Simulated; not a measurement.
TiAs:

```
As Ti
1.0
     3.65000    0.00000    0.00000
    -1.82500    3.16099    0.00000
     0.00000    0.00000   12.30000
As Ti
4 4
Cartesian
  1.8250 1.0537 3.0750
  0.0000 2.1073 9.2250
  0.0000 0.0000 6.1500
  0.0000 0.0000 0.0000
  1.8250 1.0537 10.7625
  0.0000 2.1073 4.6125
  1.8250 1.0537 7.6875
  0.0000 2.1073 1.5375
```

```yaml
Program: an electronic-structure code
Task: relaxation of cell and atoms
Functional: PBEsol
Dispersion: D4
Potentials_or_basis: built-in PAW
Cutoff: "420 eV (not typed: the program's choice for these potentials)"
k_mesh: 8 × 8 × 3
Occupations: fermi-dirac, width 0.05 eV
Spin: no spin polarisation
```

At the start: volume 17.74 Å³/atom.

Task: How do energy, volume and symmetry change on relaxing?

Result: It ends after 6 steps and the volume is 16.52 Å³/atom (-6.9 %); space group P6_3/mmc (No. 194, to 0.05 Å).

The path:
```
step  energy change (eV)  largest force (eV/Å)  volume (Å³)
   1              0.0000                0.8920       141.91
   2             -0.4355                0.0258       128.99
   3             -0.4663                0.0319       132.93
   4             -0.4684                0.0196       132.12
   5             -0.4685                0.0001       132.16
   6             -0.4673                0.0001       132.16
```

Final structure:
```yaml
crystal:
  lattice:
    - [3.57757, 0.00000, 0.00000]
    - [-1.78878, 3.09826, 0.00000]
    - [0.00000, 0.00000, 11.92284]
  atoms:
    - { symbol: As, position: [0.66667, 0.33333, 0.25000] }
    - { symbol: As, position: [0.33333, 0.66667, 0.75000] }
    - { symbol: As, position: [0.00000, 0.00000, 0.50000] }
    - { symbol: As, position: [0.00000, 0.00000, 0.00000] }
    - { symbol: Ti, position: [0.66667, 0.33333, 0.88301] }
    - { symbol: Ti, position: [0.33333, 0.66667, 0.38301] }
    - { symbol: Ti, position: [0.66667, 0.33333, 0.61699] }
    - { symbol: Ti, position: [0.33333, 0.66667, 0.11699] }
```

Caveat: the plane-wave basis is chosen anew once the cell has moved, so the energies of steps on either side of that aren't comparable; pairwise dispersion overbinds metals, which lowers pressure and volume; the PAW data sets come from PBE, with cores solved anew for the run's functional, which leaves a small shift of forces and pressure.

Run time: the PBEsol+D4 cell relaxation behind this (8 atoms in its input) needed 18 s of wall time on 4 threads of Arm Neoverse V2, with a peak memory of 0.65 GiB. The command was `dft run input.yaml --threads 4 --pin off --max-ram 11264MiB --backend cpu --events-out ev --progress --plain --runs-dir out`. The host was shared with other jobs. The program was a development build.
